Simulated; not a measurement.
# MoSe2 (R3m): single point with PBE

Aim: the single point of MoSe2 with PBE.

Everything below comes from runs of the program. Logs are shortened: lines on timing, memory, paths and dates and some standing lists are left out, and cuts for length are marked.

## Step 1: Starting point

It takes space group R3m (No. 160, trigonal). The conventional cell has a = 3.320 Å, b = 3.320 Å, c = 20.579 Å, α = 90.00°, β = 90.00°, γ = 120.00°. Mo (site symmetry 3m) is surrounded by 6 Se at 2.53 Å. Around Se (site symmetry 3m) lie 3 Mo at 2.53 Å. Around Se (site symmetry 3m) lie 3 Mo at 2.53 Å.

Measurements of this composition are mostly on another form, of space group No. 194.

## Step 2: Single point, PBE

input.yaml reads:

```yaml
crystal:
  lattice:
    - [1.6600684646, 0.9584409749, 6.859786385]
    - [-1.6600684646, 0.9584409749, 6.859786385]
    - [0.0, -1.9168819498, 6.859786385]
  atoms:
    - { symbol: Mo, position: [0.66675996, 0.66675996, 0.66675996] }
    - { symbol: Se, position: [0.25306245, 0.25306245, 0.25306245] }
    - { symbol: Se, position: [0.41384459, 0.41384459, 0.41384459] }
kpoints:
  mp_grid: { grid: [5, 5, 5] }
scf:
  occupations: { method: fermi_dirac, width: 0.03 }
hamiltonian:
  xc: pbe
  pseudopotentials: { kind: all_electron, lapw: { basis_error: 0.002 } }
output:
  forces: true
  stress: true
  eigenvalues: true
```

Potentials or basis: all-electron LAPW, scalar-relativistic.

The run is started by

```console
dft run input.yaml --threads 2 --pin off --max-ram 6144MiB --backend cpu --events-out ev --progress --plain --runs-dir out
```

The program printed:

```text
Warning: RAYON_NUM_THREADS=2 ignored (pool sized by the plan → 2); use --threads N
LAPW: plane waves up to 8.303 Å⁻¹, error target 2.0e-3 eV per atom; small_component_spin mean_spin; Se in spheres of 1.242 Å, 24 of its electrons in bands, Dirac shells []; Mo in spheres of 1.290 Å, 30 of its electrons in bands, Dirac shells [] (how accurate: hamiltonian.pseudopotentials.lapw.basis_error, Limitations)
Engine: dft, x86_64-unknown-linux-gnu
Pseudopotentials: kind: all_electron
Pseudopotential: Mo, LAPW, valence charge 30, lapw/all_electron/scalar/gaussian/Mo, Koelling and Harmon's equation, gaussian nucleus
Pseudopotential: Se, LAPW, valence charge 24, lapw/all_electron/scalar/gaussian/Se, Koelling and Harmon's equation, gaussian nucleus
Functional definition: PBE
  parameter kappa = 0.804
  parameter beta = 0.06672455060314922
  exchange = pbe_x(kappa = kappa, mu = beta*pi^2/3)
  correlation = pbe_c(beta = beta)
Crystal: 3 atoms, lattice volume = 65.487 Å³
Basis set: ecut = 262.6521777102221 eV, 661 PW (Γ), FFT grids on a1−a3, a2−a3, a3, exchange–correlation at level 2
Bands: 47, of which v1, the nominal top of the filled ones, is band 39 counted from 1 (38 counted from 0)
Symmetry: 6 space group operations
Space group: R3m (ITA 160), of the structure as read, at distance tolerance 4.0e-5 Å
k-points: 19 of 125 (time reversal used)
Non-local potential: Mo, projectors of the file, none
Non-local potential: Se, projectors of the file, none
Initial density: superposition of atomic densities (chi_scale 0.1, normalization cell, long waves kept (reshape's long-wave potential 0.24 eV rms))
Initial wavefunctions: plane waves of lowest kinetic energy (no species holds an atomic orbital)
Functional: x = pbe(κ = 0.804, μ = 0.2195149727645171), c = pbe(β = 0.06672455060314922)
iter 1 solved again at ethr=2.96e-3 eV; its pass at ethr=1.00e-1 eV (dr2=2.31e0 eV) is discarded
SCF iter   1: F=—  HF=-242432.193671 eV  |F-HF|=—  |Δ(HF+E_count)|=         —  Δρ=5.03e-2  dr2=2.31e0  ethr=2.96e-3  ⟨swp⟩=2.0  Hψ=5546  notcnv=0
preconditioner: auto → Resta (q_TF=auto, 2.809 Å⁻¹)  ε∞=4.2  [insulator: Δε(μ)=1.136 eV  Ē_g=10.865 eV  σ=0.030 eV  W_gap=1.00  n_scr=30 (ndim 8)  ℏωp=19.5 eV  f_vac=0.181  D(μ)=0.00/eV (n_scr^D=0)  ε∞_Penn≈4.2]
SCF iter   2: F=—  HF=-242431.841293 eV  |F-HF|=—  |Δ(HF+E_count)|=   3.52e-1  Δρ=3.43e-2  dr2=3.75e0  ethr=2.96e-3  ⟨swp⟩=3.0  Hψ=2774  notcnv=0
SCF iter   3: F=—  HF=-242431.291836 eV  |F-HF|=—  |Δ(HF+E_count)|=   5.49e-1  Δρ=1.65e-2  dr2=2.74e-1  ethr=2.96e-3  ⟨swp⟩=2.2  Hψ=2493  notcnv=0
iter 4 solved again at ethr=2.70e-5 eV; its pass at ethr=3.52e-4 eV (dr2=2.11e-2 eV) is discarded
SCF iter   4: F=—  HF=-242431.219163 eV  |F-HF|=—  |Δ(HF+E_count)|=         —  Δρ=2.84e-3  dr2=2.11e-2  ethr=2.70e-5  ⟨swp⟩=2.0  Hψ=4670  notcnv=0
the basis was enlarged: its passes take 106.0 KiB over the memory plan, 2 of 2 planned eigensolver slots
SCF iter   5: F=—  HF=-242431.217365 eV  |F-HF|=—  |Δ(HF+E_count)|=   1.80e-3  Δρ=1.54e-3  dr2=3.13e-3  ethr=2.70e-5  ⟨swp⟩=2.0  Hψ=2753  notcnv=0
SCF iter   6: F=—  HF=-242431.217377 eV  |F-HF|=—  |Δ(HF+E_count)|=   1.22e-5  Δρ=9.10e-4  dr2=1.23e-3  ethr=4.01e-6  ⟨swp⟩=2.1  Hψ=2647  notcnv=0
SCF iter   7: F=—  HF=-242431.217429 eV  |F-HF|=—  |Δ(HF+E_count)|=   5.19e-5  Δρ=1.65e-4  dr2=5.54e-5  ethr=1.58e-6  ⟨swp⟩=2.2  Hψ=2658  notcnv=0
SCF iter   8: F=—  HF=-242431.217490 eV  |F-HF|=—  |Δ(HF+E_count)|=   6.04e-5  Δρ=1.49e-4  dr2=3.87e-5  ethr=7.11e-8  ⟨swp⟩=3.0  Hψ=2737  notcnv=0
SCF iter   9: F=—  HF=-242431.217494 eV  |F-HF|=—  |Δ(HF+E_count)|=   4.54e-6  Δρ=3.05e-5  dr2=1.25e-6  ethr=4.96e-8  ⟨swp⟩=3.0  Hψ=2679  notcnv=0
SCF iter  10: F=—  HF=-242431.217495 eV  |F-HF|=—  |Δ(HF+E_count)|=   7.91e-7  Δρ=7.99e-6  dr2=9.60e-8  ethr=1.60e-9  ⟨swp⟩=3.0  Hψ=2742  notcnv=0
SCF iter  11: F=-242431.217495 eV  HF=-242431.217495 eV  |F-HF|=1.15e-8  |Δ(HF+E_count)|=   8.48e-8  Δρ=3.55e-6  dr2=2.17e-8  ethr=1.23e-10  ⟨swp⟩=3.0  Hψ=2742  notcnv=0
SCF 1 converged in 11 iterations: F = -242431.217495 eV  dr2 = 2.17e-8
SCF converged after 11 iterations
Free energy (F): -242431.217495 eV
Harris-Foulkes:  -242431.217495 eV  (|F-HF|=1.15e-8)
Internal energy: -242431.217495 eV  (E = F + TS)
E sigma→0 (E₀):  -242431.217495 eV
Fermi energy:    12.517739 eV
--- Per-component energies (eV) ---
  E_band       = -7478.778563
  E_kinetic    = 249566.344156
  E_xc         = -8163.381120
  E_electrostatic = -483834.180531  (all electrons and nuclei)
  E_smearing   = -0.000000  (= −TS)
  E_closure    = 0.000000  (closes the sum)
  E_atoms      = -242411.267239  (free atoms, spherical and without spin; not in F)
  Σ components = -242431.217495   (vs F -242431.217495, Δ=0.00e0)
  Basis errors (estimates in eV, not in F): energy 8.4e-4 per atom: plane waves 7.3e-4 (4.3e-4 summed), levels above the bands 1.4e-135, relativity 6.4e-8, radial functions 1.1e-4, core shells 8.2e-7; eigenvalues (radial functions only) 2.7e-6; not estimated: angular momenta, meshes, grids; target (lapw.basis_error) 2.0e-3; muffin-tin radii Se 1.242 Å, Mo 1.290 Å
--- Forces (eV/Å), atoms counted from 1 ---
  atom   1  Mo     0.00000000     0.00000000     0.02222400
  atom   2  Se    -0.00000000     0.00000000    -0.22308827
  atom   3  Se     0.00000000    -0.00000000     0.20092277
  max |Σ_I F_I| component: 5.85e-5 eV/Å
--- Stress (GPa, compression-positive) ---
        0.930608       0.000000       0.000000
        0.000000       0.930608      -0.000000
        0.000000       0.000000       2.349643
  P = ⅓ Tr σ = 1.4036 GPa (14.036 kbar)
--- Band table (eV; the first three rows and the last of 19) ---
  k-point 0: bands = ["-363.9887", "-363.9608", "-363.9608", "-205.8612", "-205.8612", "-205.8551", "-205.8359", "-205.8359", "-195.9399", "-195.9395", "-135.4250", "-135.4250", "-135.4244", "-135.4244", "-135.3714", "-135.3712", "-49.1017", "-35.6501", "-35.6501", "-35.6494", "-35.6494", "-35.6124", "-35.6124", "-35.6114", "-35.6114", "-35.5977", "-35.5953", "-23.2435", "-23.0833", "-23.0833", "-2.5364", "-1.3430", "5.9818", "9.5352", "9.5352", "10.5166", "10.5166", "10.8917", "11.1800", "14.5336", "14.5336", "14.8603", "14.8603", "17.0986", "19.6342", "20.0690", "22.6437"]
  k-point 1: bands = ["-363.9887", "-363.9608", "-363.9608", "-205.8612", "-205.8612", "-205.8551", "-205.8359", "-205.8359", "-195.9399", "-195.9395", "-135.4250", "-135.4250", "-135.4244", "-135.4244", "-135.3714", "-135.3712", "-49.0945", "-35.6499", "-35.6494", "-35.6487", "-35.6481", "-35.6126", "-35.6125", "-35.6121", "-35.6115", "-35.5971", "-35.5946", "-23.2250", "-23.1681", "-23.1027", "-2.0267", "-1.0952", "6.5770", "8.4230", "9.0077", "9.8243", "10.0379", "10.9486", "11.1092", "13.4774", "14.2365", "14.3589", "15.1258", "18.6245", "20.5815", "20.8472", "21.3871"]
  k-point 2: bands = ["-363.9887", "-363.9608", "-363.9608", "-205.8612", "-205.8612", "-205.8551", "-205.8359", "-205.8359", "-195.9399", "-195.9395", "-135.4250", "-135.4250", "-135.4245", "-135.4244", "-135.3714", "-135.3712", "-49.0828", "-35.6501", "-35.6491", "-35.6465", "-35.6459", "-35.6132", "-35.6129", "-35.6126", "-35.6118", "-35.5960", "-35.5935", "-23.3027", "-23.1949", "-23.1338", "-0.9943", "-0.6115", "6.3455", "7.3249", "7.7948", "9.0245", "10.1487", "10.7815", "10.9148", "13.6391", "13.7262", "15.3522", "15.6030", "17.7686", "18.7410", "19.3044", "21.5162"]
  k-point 18: bands = ["-363.9887", "-363.9608", "-363.9608", "-205.8612", "-205.8612", "-205.8551", "-205.8359", "-205.8359", "-195.9399", "-195.9395", "-135.4250", "-135.4250", "-135.4244", "-135.4244", "-135.3714", "-135.3712", "-49.0945", "-35.6499", "-35.6494", "-35.6487", "-35.6481", "-35.6126", "-35.6125", "-35.6121", "-35.6115", "-35.5970", "-35.5947", "-23.2250", "-23.1681", "-23.1027", "-1.9149", "-1.2525", "7.1709", "8.4106", "8.4837", "9.8419", "10.0233", "10.3651", "11.2955", "13.9376", "14.0950", "14.1612", "15.2111", "19.4677", "20.5285", "20.8262", "21.5613"]
```

Wall time 13 s (2 threads of AMD EPYC 7R13 (Zen 3), shared host); peak memory 0.36 GiB.

What came out:

| Property | Result |
| --- | --- |
| Free energy | -242431.2175 eV |
| Pressure | 1.4 GPa |
| Largest force | 0.223 eV/Å |
| Band gap on the k mesh | 1.17 eV, indirect (least direct gap 1.91 eV) |

Forces on the atoms (eV/Å):
```
Mo   0.000  0.000  0.022
Se   0.000  0.000 -0.223
Se   0.000  0.000  0.201
```

Stress tensor (GPa, compression positive):
```
0.93 0.00 0.00
0.00 0.93 0.00
0.00 0.00 2.35
```

Caveat: the k mesh is coarse (spacing up to 0.44 Å⁻¹), so the values aren't converged; an odd mesh through Γ misses points on the zone boundary, where band edges often lie.
